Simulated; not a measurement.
## ZnAg, a database entry at a rescaled volume

```
Ag Zn
1.0
     3.16449    0.00000    0.00000
     0.00000    3.16449    0.00000
     0.00000    0.00000    3.16449
Ag Zn
1 1
Direct
  0.00000 0.00000 0.00000
  0.50000 0.50000 0.50000
```

Single point with PBE, no spin polarisation. Cutoff 420 eV, PAW datasets, 11×11×11 Γ-centred k mesh, fermi-dirac filling (width 0.1 eV).

**Question.** What do density and ELF say about some of the short contacts?

**Answer.** Ag–Zn at 2.74 Å: least valence density 0.23 e/Å³ and ELF 0.22 there. Ag–Ag at 3.16 Å: least valence density 0.16 e/Å³ and ELF 0.17 there. Zn–Zn at 3.16 Å: least valence density 0.14 e/Å³ and ELF 0.27 there. These are pseudo-fields; inside the PAW spheres they differ from the all-electron ones.

**Question.** Give the Bader charges.

**Answer.** Bader charges in e: Zn +0.30, Ag -0.30. In the mean Zn gives up most and Ag takes most.

**Question.** What is the formation energy?

**Answer.** -0.05 eV an atom against the elements' usual phases (free molecules for gases, crystals otherwise, with no correction for O₂ or N₂), too near zero to call. Relaxing would lower it.

**Question.** Is the cell too large or too small?

**Answer.** The pressure is 1.7 GPa (compression positive), so with the atoms held at these fractions the cell would first expand.

**Question.** What happens at the Fermi level?

**Answer.** It is a metal, with about 0.53 states/eV a cell as the mean within 0.25 eV of the Fermi level.

Origin: a database entry at a rescaled volume.

Time and hardware: the run behind this (2 atoms in its input) took 15 s on one thread (processor not recorded). The program was a development build.
